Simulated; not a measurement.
## NiSb as a host for H

The calculation used DFT PBE, scalar-relativistic, plane waves, PAW.

Plane waves to 420 eV, a k mesh through Γ of 12×12×8 on the computed 4-atom cell and Gaussian smearing (0.10 eV); no spin polarisation for the host; each changed cell takes a mesh and smearing chosen by its own gap and starts from the host's moments or customary ones, or runs without spin. Cells and atoms are relaxed to the nearest stationary point that keeps the symmetry of their start (forces under 0.02 to 0.04 eV/Å, stress under 0.1 to 0.2 GPa); energies are at zero smearing, without zero-point or thermal terms.

Relaxed host (gap on the mesh 0 eV):

```yaml
crystal:
  lattice:
    - [3.97673, 0.00000, 0.00000]
    - [-1.98837, 3.44395, 0.00000]
    - [0.00000, 0.00000, 5.15564]
  atoms:
    - { symbol: Ni, position: [0.00000, 0.00000, 0.00000] }
    - { symbol: Ni, position: [0.00000, 0.00000, 0.50000] }
    - { symbol: Sb, position: [0.33333, 0.66667, 0.25000] }
    - { symbol: Sb, position: [0.66667, 0.33333, 0.75000] }
```

Cases: (1) 2 H in a 1×1×1 repeat of the cell, at (0.333 0.667 0.750), (0.667 0.333 0.250) in fractions of that repeat, 2.30 Å from the nearest atom of the relaxed host.

Give the energy per H taken from half an H2 molecule (negative: uptake is favourable), the swelling and the final surroundings.

```csv
case,formula,energy per H (eV),ΔV (%),principal strains (%),nearest host atoms of the first H,gap (eV)
1,NiSbH,1.88,+8.2,+8.0 +8.0 -7.3,5 (Sb) from 2.39 Å,0
```

Each ion keeps what symmetry its start has, so a lower place off a symmetric site can be missed, above all for H.

Relaxed structure of case 1:

Space group P6_3/mmc (No. 194). a = 4.297 Å, b = 4.297 Å, c = 4.781 Å, α = 90.00°, β = 90.00°, γ = 120.00°
```
atom site symmetry x y z
  Ni    2a      -3m.  0.0000  0.0000  0.0000
  Sb    2c      -6m2  0.3333  0.6667  0.2500
   H    2d      -6m2  0.3333  0.6667  0.7500
```

Spin-orbit coupling is left out.

Cost: 2 runs of about 1.6 core-minutes in all, on Arm Neoverse V2 (shared hosts).